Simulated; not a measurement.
# LiPN2, a database entry at a rescaled volume

```
CELL_PARAMETERS angstrom
0.00000 4.60898 0.00000
4.60898 0.00000 0.00000
2.30449 2.30449 -3.58543
ATOMIC_POSITIONS crystal
N 0.37500 0.29490 0.75000
N 0.70510 0.12500 0.25000
N 0.87500 0.95510 0.75000
N 0.04490 0.62500 0.25000
P 0.00000 0.00000 0.00000
P 0.75000 0.25000 0.50000
Li 0.50000 0.50000 0.00000
Li 0.25000 0.75000 0.50000
```

Method: r2SCAN, no spin polarisation; PAW, plane waves to 500 eV, 7×7×7 Γ-centred mesh, fermi-dirac occupations (width 0.0489 eV), atoms fixed.

Question: Is it stable against the elements?

Answer: -0.96 eV an atom against the elements' usual phases (free molecules for gases, crystals otherwise, with no correction for O₂ or N₂), so it is bound against them; other compounds may still compete. Relaxing would lower it.

Question: How is the charge shared?

Answer: Bader charges in e: Li +0.89, P +3.56, N -2.22. In the mean P gives up most and N takes most.

Question: Which atom feels the largest force, and which way?

Answer: The largest is on N1 (and as large on other atoms): 0.48 eV/Å, components (-0.48, 0.00, 0.00). It makes 62° with the line to a nearest neighbour, P5 at 1.66 Å.

Question: Metal or insulator? Give the gap.

Answer: The gap is 4.35 eV, indirect (the least direct gap found is 5.16 eV).

Origin: a database entry at a rescaled volume.

Timing: the run behind this (8 atoms in its input) took 99 s of wall time on one thread (processor not recorded). The program was a development build.
